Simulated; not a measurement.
InPS4 (started from an entry of an open crystallographic database), relaxed with r2SCAN: 4 runs, each a calculation of independent-particle optics. Space group I-4 (No. 82), tetragonal; conventional cell a = 5.767 Å, c = 9.021 Å, 25.00 Å³ an atom. In has 4 S at 2.50 Å; P has 4 S at 2.05 Å; S has 1 P at 2.05 Å and 1 In at 2.50 Å. (Simulation; spin polarisation is off.)

```
In P S
1.0
    -2.88349    2.88349    4.51046
     2.88349   -2.88349    4.51046
     2.88349    2.88349   -4.51046
In P S
1 1 4
Direct
  0.00000 0.00000 0.00000
  0.25000 0.75000 0.50000
  0.36131 0.43539 0.53554
  0.56461 0.10015 0.92592
  0.89985 0.82577 0.46446
  0.17423 0.63869 0.07408
```

On meshes this coarse, single peaks can be features of the mesh. No local fields, no excitons; the zone sum runs over the cells of the mesh, and ε∞ includes the bands left out of the spectrum. Up to four peaks are listed, those above 15 % of the tallest and inside the complete range; the four can differ from row to row. Rows marked drawn have settings drawn at random (some not listed).

```
functional  k mesh  broadening (eV)    scissors (eV)  range (eV)  settings  direct gap on the mesh before scissors (eV)  ε∞ xx  ε∞ yy  ε∞ zz  complete up to (eV)  tallest peaks of mean ε₂ (eV)
       PBE   6×6×6              0.1             0.00        0–15    chosen                                         2.52   6.55   6.55   6.24                 15.0            3.20 4.50 4.90 5.30
    r2SCAN   6×6×6              0.1             0.00        0–15    chosen                                         2.93   5.88   5.88   5.58                 15.0            4.90 5.40 5.75 8.35
       PBE   6×6×6              0.1  1.10 (to HSE06)        0–15    chosen                                         2.52   5.63   5.63   5.35                 15.0            4.30 5.60 6.00 6.40
       PBE   4×4×4             0.03             2.50      0.5–30     drawn                                         2.52   4.84   4.84   4.60                 30.0            5.60 7.00 7.40 7.80
```

The fundamental gap is indirect (2.42 eV with PBE on 6×6×6); the table holds the direct one. The two differ by only 0.10 eV.

Spin-orbit coupling is left out, which matters wherever the heavy atoms make up the band edges.

Run times: 4 timed runs behind this (inputs of 6 atoms) took 59 s to 2 min of wall time each, on 2 threads of AMD EPYC 7R13 (Zen 3). Launch command: `dft run input.yaml --threads 2 --pin off --max-ram 20275MiB --backend cpu --events-out ev --progress --plain --runs-dir out`. The hosts were shared with other jobs. The program was a development build.
